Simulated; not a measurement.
## Telling polymorphs of Al3BC3 apart by Al-27

Computed with an electronic-structure code: DFT, PBE, plane waves and PAW, scalar-relativistic, 420 eV cutoff. Q(Al-27) = 146.6 mb, I = 5/2. The cells come from the Materials Project (computed, not necessarily observed phases), with the atoms as given or relaxed (PBE, cell held). Calculated pressures reach 3 GPa in size in them. Spin–orbit coupling is left out.

(1) Rank the structures by their largest Al-27 |C_Q|, smallest first.
A.
Al3BC3
Space group P6_3/mmc (No. 194); a = 3.4275, c = 15.8877 Å, γ = 120.00°.

```
site  Wyckoff  site symmetry       x       y       z
 Al1       2b           -6m2  0.0000  0.0000  0.2500
 Al3       4f            3m.  0.3333  0.6667  0.1221
   B       2a           -3m.  0.0000  0.0000  0.0000
  C9       2c           -6m2  0.3333  0.6667  0.2500
 C11       4e            3m.  0.0000  0.0000  0.0908
```
B.
Al3BC3
Space group P6_3cm (No. 185); a = 5.8938, c = 15.8454 Å, γ = 120.00°.

```
site  Wyckoff  site symmetry       x       y       z
 Al1       6c            ..m  0.0000  0.3198  0.6229
 Al7       6c            ..m  0.3477  0.3477  0.3775
Al13       4b            3..  0.6667  0.3333  0.2378
Al17       2a            3.m  0.0000  0.0000  0.7674
 B19       2a            3.m  0.0000  0.0000  0.9904
 B21       4b            3..  0.3333  0.6667  0.0064
 C25       2a            3.m  0.0000  0.0000  0.9005
 C27       4b            3..  0.3333  0.6667  0.0970
 C29       6c            ..m  0.6669  0.6669  0.7501
 C35       2a            3.m  0.0000  0.0000  0.0811
 C37       4b            3..  0.3333  0.6667  0.9159
```

Answers

(1) B (22.2 MHz), A (26.5 MHz).

Of two timed runs behind this (inputs of 14 to 42 atoms), the shorter took 18 s of wall time and the longer 2 min, on one thread of Arm Neoverse V1 or Arm Neoverse V2. Launch command: `dft run input.yaml --threads 1 --pin off --max-ram 2560MiB --backend cpu --events-out ev --progress --plain --runs-dir out`. The hosts were shared, so the times are rough. The program was a development build.
